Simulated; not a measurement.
**Metals for narrow interconnects: the product ρλ**

Plane-wave DFT, PBEsol, scalar-relativistic PAW potentials, cutoff 420 eV, no spin-orbit coupling; no spin polarisation. Relaxed crystals; Boltzmann transport at 300 K with one relaxation time τ for all states, on bands interpolated from the mesh shown (Fermi–Dirac smearing 0.15 eV in the self-consistent run).

| metal | k mesh | σ/τ xx, yy, zz (10²⁰ Ω⁻¹ m⁻¹ s⁻¹) | N(E_F) (states eV⁻¹ nm⁻³, both spins) |
| --- | --- | --- | --- |
| W (Fm-3m) | 20×20×20 | 14.94, 14.94, 14.94 | 77.9 |
| Mo (Im-3m) | 20×20×20 | 15.93, 15.93, 15.93 | 38.1 |
| Ti₃AlC₂ (P6_3/mmc) | 12×12×2 | 3.05, 3.05, 0.57 | 24.9 |
| InP₃ (R-3m) | 6×6×6 | 0.97, 0.97, 0.77 | 8.1 |

Task: Get the Fermi velocity and ρλ of each, along its best-conducting axis, without knowing τ.

Result: The trace of σ/τ is e²N(E_F)⟨v²⟩, which gives the root mean square velocity. With ρ = 1/((σ/τ)τ) and λ = vτ the time drops out: ρλ = v/(σ/τ).
| metal | v (10⁵ m/s) | ρλ (10⁻¹⁶ Ω m²) |
| --- | --- | --- |
| W (Fm-3m) | 5.99 | 4.0 |
| Mo (Im-3m) | 8.85 | 5.6 |
| Ti₃AlC₂ (P6_3/mmc) | 4.09 | 13.4 |
| InP₃ (R-3m) | 4.56 | 47.0 |

ρλ measures the inverse of the Fermi surface's area in k space (1/(ρλ) = e²S_F/(12π³ħ) for an isotropic metal), not the velocity: slow d electrons on a large surface can match fast s electrons. Copper's value in the literature is about 6.7×10⁻¹⁶ Ω m².

Task: How much resistivity do surfaces and grain boundaries add in a square wire 10 nm wide, with diffuse surfaces, grains as wide as the wire and a reflection coefficient of 0.3?

Result: In the common approximations to Fuchs–Sondheimer and Mayadas–Shatzkes, Δρ = ρλ [3(1 − p)/(4d) + 3R/(2D(1 − R))], with specularity p = 0, R = 0.3, and width d and grain size D both 10 nm, so Δρ = ρλ × 1.39×10⁸ m⁻¹: W (Fm-3m) 5.6 μΩ cm, Mo (Im-3m) 7.7 μΩ cm, Ti₃AlC₂ (P6_3/mmc) 18.7 μΩ cm, InP₃ (R-3m) 65.5 μΩ cm. The rise is smallest in W (Fm-3m), though this isn't its usual phase. The wire's resistivity is this plus the bulk value, which needs phonon and disorder scattering and wasn't computed, so a small ρλ is needed but not enough: a wire metal must also be stable, stay ordered and resist electromigration and oxidation. One τ for all states gives, as a rule, a lower ρλ than one λ would, by some tens of per cent where velocities vary over the Fermi surface, which flatters d metals against copper, and the values hang on the mesh; the best axis of an anisotropic metal needs oriented grains, and the mean velocity understates λ along it.

Spin-orbit coupling, left out, matters for the members with heavy elements.

Cost: about 64 core-minutes for the runs cited, on Intel Xeon Platinum 8259CL (Skylake/Cascade Lake), AMD EPYC 9R45 (Zen 5), Intel Xeon Platinum 8488C (Sapphire Rapids) and other processors (shared hosts).